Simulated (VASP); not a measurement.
# TiSi (Cmmm) in VASP: further runs

Runs on TiSi. Level: PBE. Tasks: single point.

Program: VASP 6.6.1. These are calculated values, not measurements. Logs are shortened: lines on timing, memory, paths and dates and some standing lists are left out, and cuts for length are marked.

### 1 The crystal as given

Symmetry: Cmmm, No. 65, orthorhombic system. Conventional cell: a = 3.632 Å, b = 4.235 Å, c = 3.804 Å, α = 90.00°, β = 90.00°, γ = 90.00°. Around Ti (site symmetry mmm) lie 8 Si at 2.63 to 2.85 Å and 4 Ti at 2.79 Å. Si (site symmetry mmm) is surrounded by 8 Ti at 2.63 to 2.85 Å and 4 Si at 2.79 Å.

The cell comes from a database or a generator and needn't be the stable form of this composition.

### 2 Single point, PBE

Contents of INCAR:

```
ADDGRID = F ; ALGO = Normal
EDIFF = 1E-6 ; ENCUT = 400
GGA = PE ; ISIF = 2
ISMEAR = -1 ; LASPH = T
LCHARG = F ; LREAL = F
LWAVE = F ; NELM = 100
PREC = Accurate ; SIGMA = 0.15
```

Contents of KPOINTS:

```
k-points
0
Gamma
  10 10 8
```

Contents of POSCAR:

```
TiSi
1.0
    1.8161780000     -2.1176240000      0.0000000000
    1.8161780000      2.1176240000      0.0000000000
    0.0000000000      0.0000000000      3.8039340000
Ti Si
1 1
Direct
    0.4834930000      0.4984350000      0.0139910000
   -0.0019200000      0.0131110000      0.5008130000
```

Potentials or basis: VASP PAW PBE potentials, release 64 (Ti_sv, Si).

On the command line:

```bash
$ cat potpaw_PBE.64/Ti_sv/POTCAR potpaw_PBE.64/Si/POTCAR > POTCAR
$ mpirun -np 1 vasp_std > vasp.out
```

OUTCAR:

```text
EDIFF = 1E-6
   ENCUT = 400
   GGA = PE
   ISIF = 2
   ISMEAR = -1
   LASPH = T
   LREAL = F
   NELM = 100
   PREC = Accurate

 Found    404 irreducible k-points:

 Following reciprocal coordinates:
            Coordinates               Weight
  0.000000  0.000000  0.000000      1.000000
  0.100000 -0.000000  0.000000      2.000000
 -0.000000  0.100000  0.000000      2.000000
  0.200000 -0.000000  0.000000      2.000000
 -0.000000  0.200000  0.000000      2.000000
  0.300000 -0.000000  0.000000      2.000000
   k-points           NKPTS =    404   k-points in BZ     NKDIM =    404   number of bands    NBANDS=     12
   number of dos      NEDOS =    301   number of ions     NIONS =      2
   total plane-waves  NPLWV =   9072
   dimension x,y,z NGX =    18 NGY =   18 NGZ =   28
   dimension x,y,z NGXF=    36 NGYF=   36 NGZF=   56
   ions per type =               1   1
   NGX,Y,Z   is equivalent  to a cutoff of  10.73, 10.73, 12.24 a.u.
   NGXF,Y,Z  is equivalent  to a cutoff of  21.45, 21.45, 24.47 a.u.
 SYSTEM =  unknown system
   PREC   = accura    normal or accurate (medium, high low for compatibility)
   ISTART =      0    job   : 0-new  1-cont  2-samecut
   ICHARG =      2    charge: 1-file 2-atom 10-const
   ISPIN  =      1    spin polarized calculation?
   LNONCOLLINEAR =      F non collinear calculations
   LSORBIT =      F    spin-orbit coupling
   LASPH  =      T    aspherical Exc in radial PAW
   ENCUT  =  400.0 eV  29.40 Ry    5.42 a.u.   4.55  4.55  6.20*2*pi/ulx,y,z
   NELM   =    100;   NELMIN=  2; NELMDL= -5     # of ELM steps
   EDIFF  = 0.1E-05   stopping-criterion for ELM
   LREAL  =      F    real-space projection
[... 7 lines left out ...]
   TEBEG  =    0.0;   TEEND  =   0.0 temperature during run
   PSTRESS=    0.0 pullay stress
   NELECT =      16.0000    total number of electrons
   NUPDOWN=      -1.0000    fix difference up-down
   EMIN   =  10.00;   EMAX   =-10.00  energy-range for DOS
   EFERMI =   0.00;   METHOD = LEGACY
   ISMEAR =    -1;   SIGMA  =   0.15  broadening in eV -4-tet -1-fermi 0-gaus
   EFERMI_NEDOS =   21; number of points for ismear=-14 and -15
   IALGO  =     38    algorithm
   IMIX   =      4    mixing-type and parameters
     AMIX     =   0.40;   BMIX     =  1.00
     AMIX_MAG =   1.60;   BMIX_MAG =  1.00
  volume/ion in A,a.u.               =      14.63        98.73
  Fermi-wavevector in a.u.,A,eV,Ry     =   1.338725  2.529824 24.384157  1.792185
  Thomas-Fermi vector in A             =   2.467173
   LORBIT       =      0    0 simple, 1 ext, 2 COOP (PROOUT), +10 PAW based schemes
   GGA     = PE    functional components
   LHFCALC =     F    Hartree Fock is set to
   AEXX    =    0.0000 exact exchange contribution
   IVDW    =     0    specifies the selected vdW correction
   LEPSILON=     F    determine dielectric tensor
   LRPA    =     F    only Hartree local field effects (RPA)
 non-spin polarized calculation
  energy-cutoff  :      400.00
  volume of cell :       29.26
 maximum number of plane-waves:       546
   NGX =  9   NGY =  9   NGZ = 13

 number of electron      16.0000003 magnetization

 Free energy of the ion-electron system (eV)
  ---------------------------------------------------
  ext. energy  EPLUGINS =         0.00000000
  ---------------------------------------------------
  free energy    TOTEN  =       -14.34109526 eV

  energy without entropy =      -14.24890433  energy(sigma->0) =      -14.29499980

 E-fermi :  10.1221     XC(G=0): -11.7297

 val. band max:       10.1138724740   @ k =   0.1000   0.1000   0.3750
 cond. band min:      10.1320826787   @ k =  -0.1000   0.1000   0.5000
 fundamental gap:      0.0182102047
 Fermi energy:        10.1221244289

 k-point     1 :       0.0000    0.0000    0.0000
  band No.  band energies     occupation
      1     -46.5708      2.00000
      2     -22.9839      2.00000
      3     -22.5770      2.00000
      4     -22.4686      2.00000
      5      -1.5927      2.00000
      6       7.6988      2.00000
      7       8.4814      1.99996
      8       8.9909      1.99894
      9      11.7794      0.00003
     10      12.4606      0.00000
     11      13.0303      0.00000
     12      15.2953      0.00000

 k-point     2 :       0.1000   -0.0000    0.0000
  band No.  band energies     occupation
      1     -46.5642      2.00000
      2     -22.9772      2.00000
      3     -22.6076      2.00000
      4     -22.4887      2.00000
      5      -1.3924      2.00000
      6       7.8417      2.00000
      7       8.3561      1.99998
      8       8.9783      1.99902
      9      11.9552      0.00001
     10      12.5011      0.00000
     11      12.8002      0.00000
     12      14.1937      0.00000

 k-point     3 :      -0.0000    0.1000    0.0000
  band No.  band energies     occupation
      1     -46.5642      2.00000
      2     -22.9772      2.00000
      3     -22.6076      2.00000
      4     -22.4887      2.00000
      5      -1.3924      2.00000
      6       7.8417      2.00000
      7       8.3561      1.99998
      8       8.9783      1.99902
      9      11.9552      0.00001
     10      12.5011      0.00000
     11      12.8002      0.00000
     12      14.1937      0.00000

 k-point     4 :       0.2000   -0.0000    0.0000
  band No.  band energies     occupation
      1     -46.5465      2.00000
      2     -22.9594      2.00000
      3     -22.7273      2.00000
      4     -22.5002      2.00000
      5      -0.8015      2.00000
      6       7.9250      2.00000
      7       8.1974      1.99999
      8       8.7040      1.99984
      9      12.2375      0.00000
     10      12.3874      0.00000
     11      12.6239      0.00000
     12      12.9068      0.00000

 k-point     5 :      -0.0000    0.2000    0.0000
  band No.  band energies     occupation
      1     -46.5465      2.00000
      2     -22.9594      2.00000
      3     -22.7273      2.00000
      4     -22.5002      2.00000
      5      -0.8015      2.00000
      6       7.9250      2.00000
      7       8.1975      1.99999
      8       8.7040      1.99984
      9      12.2375      0.00000
     10      12.3874      0.00000
     11      12.6239      0.00000
     12      12.9068      0.00000

 k-point     6 :       0.3000   -0.0000    0.0000
  band No.  band energies     occupation
      1     -46.5248      2.00000
      2     -22.9375      2.00000
      3     -22.8918      2.00000
      4     -22.4946      2.00000
      5       0.1506      2.00000
      6       6.9522      2.00000
      7       7.6493      2.00000
      8       8.8955      1.99944
      9      11.9581      0.00001
     10      12.3658      0.00000
     11      12.7022      0.00000
     12      13.6279      0.00000

 [... further k-points ...]
[... 5 lines left out ...]
  --------------------------------------------------------------------------------------
  -------------------------------------------------------------------------------------
  Total        0.0243854     -0.0507249      0.0802173      0.0004160     -0.0001671     -0.0769203
  in kB        1.3352717     -2.7775504      4.3924685      0.0227809     -0.0091482     -4.2119339
  external PRESSURE =       0.9833966 kB  Pullay stress =       0.0000000 kB

 VOLUME and BASIS-vectors are now :
 -----------------------------------------------------------------------------
  energy-cutoff  :      400.00
  volume of cell :       29.26
      direct lattice vectors                 reciprocal lattice vectors
     1.816178000 -2.117624000  0.000000000     0.275303412 -0.236113682  0.000000000
     1.816178000  2.117624000  0.000000000     0.275303412  0.236113682  0.000000000
     0.000000000  0.000000000  3.803934000     0.000000000  0.000000000  0.262885739

 POSITION                                       TOTAL-FORCE (eV/Angst)
 -----------------------------------------------------------------------------------
      1.78336      0.03164      0.05322         0.333026      0.000161     -0.419294
      1.83650     -2.08579      1.90506        -0.333026     -0.000161      0.419294
 -----------------------------------------------------------------------------------
    total drift:                                0.000065     -0.000065      0.000445

  FREE ENERGIE OF THE ION-ELECTRON SYSTEM (eV)
  ---------------------------------------------------
  free  energy   TOTEN  =       -14.3410952645 eV

  energy  without entropy=      -14.2489043343  energy(sigma->0) =      -14.29499980
```

OSZICAR:

```text
N       E                     dE             d eps       ncg     rms          rms(c)
DAV:   1     0.985552950925E+02    0.98555E+02   -0.75136E+03  9704   0.126E+03
DAV:   2    -0.583965183191E+01   -0.10439E+03   -0.10093E+03  9908   0.323E+02
DAV:   3    -0.155082418072E+02   -0.96686E+01   -0.94208E+01 18324   0.845E+01
DAV:   4    -0.159057477292E+02   -0.39751E+00   -0.39603E+00 11604   0.153E+01
DAV:   5    -0.159209451793E+02   -0.15197E-01   -0.15192E-01 14480   0.271E+00    0.113E+01
DAV:   6    -0.145319357733E+02    0.13890E+01   -0.10024E+01 12256   0.377E+01    0.393E+00
DAV:   7    -0.143548860700E+02    0.17705E+00   -0.11983E+00 11640   0.127E+01    0.274E+00
DAV:   8    -0.143431866463E+02    0.11699E-01   -0.16395E-01 10828   0.454E+00    0.673E-01
DAV:   9    -0.143405651334E+02    0.26215E-02   -0.19507E-02 11076   0.189E+00    0.300E-01
DAV:  10    -0.143411172422E+02   -0.55211E-03   -0.16346E-03 13180   0.439E-01    0.611E-02
DAV:  11    -0.143410979830E+02    0.19259E-04   -0.17181E-04 11280   0.120E-01    0.536E-02
DAV:  12    -0.143410961610E+02    0.18219E-05   -0.18230E-05 11952   0.468E-02    0.130E-02
DAV:  13    -0.143410952645E+02    0.89653E-06   -0.90021E-07  6636   0.114E-02
   1 F= -.14341095E+02 E0= -.14295000E+02  d E =-.921909E-01
```

It took 32 s on 1 thread of Intel Xeon 6975P-C (Granite Rapids), shared host; peak memory 0.21 GiB.

These settings aren't checked as converged: the numbers below hold their error.

Results:

- Free energy: -14.3411 eV
- Pressure: 0.1 GPa
- Largest force: 0.535 eV/Å
- Band gap on the k mesh: none (metal or under the smearing width)

### 3 Single point, PBE

INCAR: that of step 2 with these lines changed.

```diff
@@ -1,3 +1,3 @@
 ADDGRID = F ; ALGO = Normal
-EDIFF = 1E-6 ; ENCUT = 400
+EDIFF = 1E-6 ; ENCUT = 460
 GGA = PE ; ISIF = 2
```

KPOINTS is that of step 2.

Contents of POSCAR:

```
TiSi
1.0
    1.8161780000     -2.1176240000      0.0000000000
    1.8161780000      2.1176240000      0.0000000000
    0.0000000000      0.0000000000      3.8039340000
Ti Si
1 1
Direct
    0.5000000000      0.5000000000      0.0000000000
    0.0000000000      0.0000000000      0.5000000000
```

Potentials or basis: VASP PAW PBE potentials, release 64 (Ti_sv, Si).

On the command line:

```bash
$ cat potpaw_PBE.64/Ti_sv/POTCAR potpaw_PBE.64/Si/POTCAR > POTCAR
$ mpirun -np 1 vasp_std > vasp.out
```

It took 16 s on 1 thread of Intel Xeon 6975P-C (Granite Rapids), shared host; peak memory 0.17 GiB.

These settings aren't checked as converged: the numbers below hold their error.

What came out:

```
Free energy            : -14.3647 eV
Pressure               : 0.0 GPa
Band gap on the k mesh : none (metal or under the smearing width)
```

### 4 For comparison

An earlier run on the cell as given: functional PBEsol; potentials or basis VASP PAW PBE potentials, release 64 (Ti_sv, Si); cutoff 520 eV; k mesh 10 × 10 × 7; occupations fermi-dirac, width 0.05 eV; no spin polarisation.

- Pressure: -4.3 GPa
- Band gap on the k mesh: none (metal or under the smearing width)
